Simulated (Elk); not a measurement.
# Deep levels in Pr3Al

```
CELL_PARAMETERS angstrom
4.92750 0.00000 0.00000
0.00000 4.92750 0.00000
0.00000 0.00000 4.92750
ATOMIC_POSITIONS crystal
Pr 0.00000 0.50000 0.50000
Pr 0.50000 0.50000 0.00000
Pr 0.50000 0.00000 0.50000
Al 0.00000 0.00000 0.00000
```

Atom numbers follow the list: Pr1, Pr2, Pr3, Al4.

Structure from Materials Project entry mp-2093 (possibly hypothetical), not relaxed further.

Semilocal functionals without a Hubbard term describe localised f shells poorly; where the shell is localised, the real material differs.

Runs of this kind can end on a higher state of the open shell or of the magnetic order, so this needn't be the ground state of the method.

The calculation used DFT, PBE, all-electron APW+lo, Dirac cores, scalar-relativistic bands (Elk 11.2.3 with local patches).

Numerical set-up: a Γ-centred 7×7×7 k mesh, Fermi–Dirac smearing of 0.0816 eV, R·Kmax = 8 on the mean sphere radius, lmax = 10, spin-polarised from start moments Pr1 up, Pr2 up, Pr3 up, ending with a cell moment of 7.69 μB; Elk's stock basis has no local orbital for empty d or f shells, so empty levels can lie too high; no run of a second program bears this one out, and levels, gaps and moments can depend on Elk's basis and start.

Levels are Kohn–Sham eigenvalues in eV below the Fermi level. Cores are solved by the Dirac equation on point nuclei, without Breit or QED terms; the bands are scalar-relativistic. These are initial-state values: measured binding energies are usually larger (except deep s levels of the heaviest atoms), while splittings and shifts carry over better.

Pr1 (sphere radius 2.80 bohr, 56.87 e inside): 1s 41778.7, 2s 6717.5, 2p1/2 6348.2, 2p3/2 5866.0, 3s 1449.19, 3p1/2 1292.23, 3p3/2 1196.71, 3d3/2 923.00, 3d5/2 902.42, 4s 287.41, 4p1/2 228.62, 4p3/2 207.97, 4d3/2 111.41, 4d5/2 107.76
Al4 (sphere radius 2.20 bohr, 11.11 e inside): 1s 1505.49, 2s 102.69

Task: What are the spin–orbit splittings of the core shells of Pr1?

Result: 2p 482.2 eV, 3p 95.5 eV, 3d 20.6 eV, 4p 20.7 eV, 4d 3.6 eV.

The Elk run behind this (4 atoms in its input) took 6.2 min of wall time on one thread (processor not recorded).
